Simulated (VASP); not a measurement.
Input of a VASP 6.6.1 run:

run.py

```python
from ase.calculators.vasp import Vasp
from ase.dft.bandgap import bandgap
from ase.io import read

atoms = read('POSCAR')
atoms.set_initial_magnetic_moments([0.6, 1.0])
calc = Vasp(
    directory='calc',
    xc='pbesol',
    pp='PBE',
    setups='minimal',
    prec='Accurate',
    encut=500,
    ediff=1e-06,
    ismear=0,
    sigma=0.05,
    lreal=False,
    lasph=True,
    nelm=100,
    algo='Normal',
    isif=2,
    lwave=False,
    lcharg=True,
    ispin=2,
    lorbit=11,
    lmaxmix=4,
    lelf=True,
    lvhar=True,
    kpts=[12, 12, 7],
    gamma=True,
    nbands=22,
)
atoms.calc = calc

print('energy (eV):', atoms.get_potential_energy())
print('free energy (eV):', atoms.get_potential_energy(force_consistent=True))
print('forces (eV/A):')
print(atoms.get_forces())
print('stress (eV/A^3, Voigt):', atoms.get_stress())
print('Fermi level (eV):', calc.get_fermi_level())
print('moment (muB):', atoms.get_magnetic_moment())
print('site moments (muB):', atoms.get_magnetic_moments())
gap, top, bottom = bandgap(calc)
print('band gap (eV):', gap, 'from (spin, k, band)', top, 'to', bottom)
```

The input POSCAR:

```
CuNi
1.0
    2.4715642062      0.0000000000      0.0000000000
   -1.2357821031      2.1404373897      0.0000000000
    0.0000000000      0.0000000000      4.0999737000
Cu Ni
1 1
Direct
    0.0000000000      0.0000000000      0.5000000000
    0.6666666667      0.3333333333      0.0000000000
```

Potentials or basis: VASP PAW PBE potentials, release 64 (Cu, Ni).

Command:

```console
$ python run.py
```

**Question.** Predict the net moment.

**Answer.** 0.00 μB per cell.

**Question.** What does it give for the band gap on the k mesh?

**Answer.** None (metal or under the smearing width).

**Question.** What does it give for the pressure?

**Answer.** -0.9 GPa.

Stress tensor (GPa, compression positive):
```
-1.08  0.00  0.00
 0.00 -1.08  0.00
 0.00  0.00 -0.61
```

Caveat: the PAW data sets were made with another functional, which shifts forces and pressure a little.

The PBEsol single point behind this (2 atoms in its input) needed 2 min on one MPI rank of Intel Xeon Platinum 8175M (Skylake/Cascade Lake). The host was shared with other jobs, which can slow a run.
